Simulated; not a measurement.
# ScAs: the change of pressure with volume per atom

Periodic Kohn-Sham DFT of a crystal at fixed atoms; pressure and stress are positive in compression; the energy is the free energy less that of spherical unpolarised free atoms; site moments are those in the method's own spheres, positive along +z. The results are calculated, by an electronic-structure code.

Cell of the first row (space group Fm-3m, No. 225):
```
CELL_PARAMETERS angstrom
0.00000 2.68560 2.68560
2.68560 0.00000 2.68560
2.68560 2.68560 0.00000
ATOMIC_POSITIONS crystal
Sc 0.00000 0.00000 0.00000
As 0.50000 0.50000 0.50000
```

Settings of every row: method frozen-core PAW; functional PBEsol; relativity scalar; k mesh 10x10x10; filling fermi-dirac; smearing width 0.05 eV; wave cutoff 420 eV; paw set soft_2.

Atom start moment: 0 on all atoms.

Limits: PAW files made with PBE; the cell comes from a prototype or a list of computed structures and needn't be the stable phase.

| row | volume per atom (Å³) | pressure (GPa) |
| --- | --- | --- |
| 1 | 19.371 | 2.072 |
| 2 | 20.184 | -1.751 |
| 3 | 20.596 | -3.407 |
| 4 | 21.008 | ? |
| 5 | 21.832 | -7.459 |

Question: what pressure should row 4 give?

Worked fit of pressure. Take u = (V_r/V)^(2/3) − 1 with V_r = 20.39 Å³ an atom, which is twice the finite (Eulerian) strain; such expansions in the strain, on which the Birch-Murnaghan equation of state is built, carry the rest volume and the bulk modulus. The shown rows have u = 0.03477, 0.00679, -0.00668, -0.04453. Least squares give pressure = −2.6001 + 123.285 × u + 318.39 × u² GPa; a straight line predicts inner rows, each left out in turn, worse (root mean square 0.32 against 0.0053 GPa). The rows lie off it by 0.001, -0.003, 0.002, 0.000. The pressure vanishes at u = 0.0201, or V = 19.79 Å³ an atom, and there the bulk modulus at fixed shape and fractions is B = −V dP/dV = (2/3)(1 + u) dP/du = 92.5 GPa. The withheld row has u = -0.01971, so the fit gives −2.6001 + 123.285 × (-0.01971) + 318.39 × (-0.01971)² = -4.906 GPa.

The calculation gave -4.9 GPa. The fit lies 0.006 GPa (0.063 % of the column's range) below it; its largest miss of a shown row is 0.003 GPa.

Timing: 5 timed runs behind this (inputs of 2 atoms) took 2.1 to 13 s of wall time each (median 2.2 s), on one thread (processor not recorded). Launch command: `dft run input.yaml --threads 1 --pin off --max-ram 2048MiB --backend cpu --events-out ev --progress --plain --runs-dir out`. The program was a development build.
